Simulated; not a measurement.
# ⁷¹Ga NMR of the central transition in Ga₂H₆Se₃O₁₂

Cell: a Materials Project structure (computed, not necessarily an observed phase), atoms as given.

Space group R3c:H (No. 161); a = 9.3893, c = 20.1191 Å, γ = 120.00°.

| site | Wyckoff | site symmetry | x | y | z |
| --- | --- | --- | --- | --- | --- |
| Ga1 | 6a | 3. | 0.0000 | 0.0000 | 0.1231 |
| Ga3 | 6a | 3. | 0.0000 | 0.0000 | 0.3589 |
| H5 | 18b | 1 | 0.7783 | 0.0780 | 0.4105 |
| H11 | 18b | 1 | 0.9110 | 0.1044 | 0.4662 |
| Se | 18b | 1 | 0.7214 | 0.8253 | 0.7434 |
| O23 | 18b | 1 | 0.8636 | 0.4825 | 0.3994 |
| O29 | 18b | 1 | 0.8191 | 0.2926 | 0.5105 |
| O35 | 18b | 1 | 0.8038 | 0.9618 | 0.8095 |
| O41 | 18b | 1 | 0.8602 | 0.0459 | 0.4245 |

One atom of each set is listed; the run and its k-mesh use a cell of 46 atoms with edges of 8.62, 8.62, 8.62 Å.

All values are calculated (DFT, PBE, plane waves and PAW, scalar-relativistic, 420 eV cutoff, Γ-centred 3×3×3 k-points, Fermi–Dirac smearing 0.02 eV), not measured.

⁷¹Ga has I = 3/2 and Q = 107.0 mb (Pyykkö 2018); at 28.2 T its Larmor frequency is ν₀ = 367.2 MHz. Only the quadrupole interaction is simulated: positions count from each site's isotropic chemical shift, and J coupling is left out, as are shift anisotropy and dipolar coupling, which fast spinning averages.

Task: Simulate the second-order pattern (fast magic-angle spinning, Gaussian broadening 0.03 kHz) of site Ga1 (6 O at 1.98–2.03 Å).

Result: The calculation gives C_Q = 1.90 MHz and η = 0.00, so ν_Q = 0.950 MHz and the centre of gravity lies at -0.669 ppm (-0.246 kHz).

(offset (kHz), height): (-0.6390, 0), (-0.6202, 2), (-0.6014, 5), (-0.5826, 6), (-0.5637, 6), (-0.5449, 6), (-0.5261, 6), (-0.5073, 6), (-0.4885, 6), (-0.4696, 7), (-0.4508, 7), (-0.4320, 7), (-0.4132, 11), (-0.3944, 43), (-0.3756, 81), (-0.3567, 67), (-0.3379, 52), (-0.3191, 46), (-0.3003, 43), (-0.2815, 41), (-0.2627, 40), (-0.2438, 40), (-0.2250, 41), (-0.2062, 42), (-0.1874, 44), (-0.1686, 48), (-0.1498, 53), (-0.1309, 64), (-0.1121, 88), (-0.0933, 100), (-0.0745, 39), (-0.0557, 3)

An axis of threefold or higher order runs through Ga1, so V_zz lies along it and η is zero.

The largest force is 0.3 eV/Å, so the atoms aren't at the calculated equilibrium and relaxing them would move these values.

Hardware: 1 thread of Intel Xeon 6975P-C (Granite Rapids) (x86_64; 16 cores open to the job, memory cap 2.5 GiB, no GPU), a shared host with a load of 0.4 a core. Wall time 56 s, CPU time 56 s, peak memory 1.2 GiB.
